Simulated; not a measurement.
Write the native input for the program that does the following.

* Task: single point
* Functional: PBE
* Potentials or basis: built-in PAW
* Cutoff: 420 eV (not typed: the program's choice for these potentials)
* k mesh: 9 × 9 × 7
* Occupations: fermi-dirac, width 0.05 eV
* Spin: collinear spin, ferromagnetic start
* Starting moments: [0.0, 4.0] μB

Crystal: MnPt.

```
Pt Mn
1.0
     2.83000    0.00000    0.00000
     0.00000    2.83000    0.00000
     0.00000    0.00000    3.66000
Pt Mn
1 1
Direct
  0.50000 0.50000 0.50000
  0.00000 0.00000 0.00000
```

One way to write it, as run:

input.yaml

```yaml
crystal:
  lattice:
    - [2.83, 0.0, 0.0]
    - [0.0, 2.83, 0.0]
    - [0.0, 0.0, 3.66]
  atoms:
    - { symbol: Pt, position: [0.5, 0.5, 0.5] }
    - { symbol: Mn, position: [0.0, 0.0, 0.0], spin: 4.0 }
hamiltonian:
  xc: pbe
  pseudopotentials: { kind: paw }
magnetization:
  spin_polarized: true
kpoints:
  mp_grid: { grid: [9, 9, 7] }
scf:
  occupations: { method: fermi_dirac, width: 0.05 }
output:
  forces: true
  stress: true
  eigenvalues: true
  write_density: true
  write_potential: true
  elf: true
  volumetric_format: npy
```

Potentials or basis: built-in PAW.

Command:

```bash
$ dft run input.yaml --threads 2 --pin off --max-ram 5120MiB --backend cpu --events-out ev --progress --plain --runs-dir out
```

Results of the run:

```
Pressure               : 4.4 GPa
Band gap on the k mesh : none (metal or under the smearing width)
Net moment             : 4.16 μB per cell
Absolute moment        : 4.26 μB per cell
Site moments           : Pt +0.36; Mn +3.72 μB
```

Wall time 4.3 s on 2 threads of Arm Neoverse V1 (shared host), peak memory 0.36 GiB.
